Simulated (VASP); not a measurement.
Input of a VASP 6.6.1 run:

Contents of INCAR:

```
  PREC = Accurate
  ENCUT = 520
  EDIFF = 1E-7
  ISMEAR = -1
  SIGMA = 0.05
  LREAL = False
  LASPH = True
  NELM = 60
  ALGO = Normal
  ISIF = 2
  LWAVE = False
  LCHARG = True
  GGA = PE
  LELF = True
  LVHAR = True
  NBANDS = 26
```

KPOINTS

```
regular mesh
0
Gamma
  7 7 5
```

The input POSCAR:

```
TiSe
1.0
    4.1783570000      0.0000000000      0.0000000000
    0.0000000000      4.1783570000      0.0000000000
    0.0000000000      0.0000000000      5.9844230000
Se Ti
2 2
Direct
    0.0029870000      0.5039500000      0.7609760000
    0.4927440000     -0.0047480000      0.2369490000
   -0.0016240000     -0.0001860000      0.0038630000
    0.5008250000      0.5029850000      0.0057020000
```

Potentials or basis: VASP PAW PBE potentials, release 64 (Se, Ti_sv).

Run with:

```console
$ cat potpaw_PBE.64/Se/POTCAR potpaw_PBE.64/Ti_sv/POTCAR > POTCAR
$ mpirun -np 1 vasp_std > vasp.out
```

**Question.** Predict the pressure.

**Answer.** 0.3 GPa.

**Question.** Estimate the largest force.

**Answer.** 0.552 eV/Å.

**Question.** Predict the band gap on the k mesh.

**Answer.** None (metal or under the smearing width).

Stress tensor (GPa, compression positive):
```
 0.06 -0.02  0.64
-0.02  0.44  0.90
 0.64  0.90  0.49
```

The PBE single point behind this (4 atoms in its input) took 7.6 min of wall time on one MPI rank of Intel Xeon Platinum 8375C (Ice Lake). The host was shared with other jobs, which can slow a run.
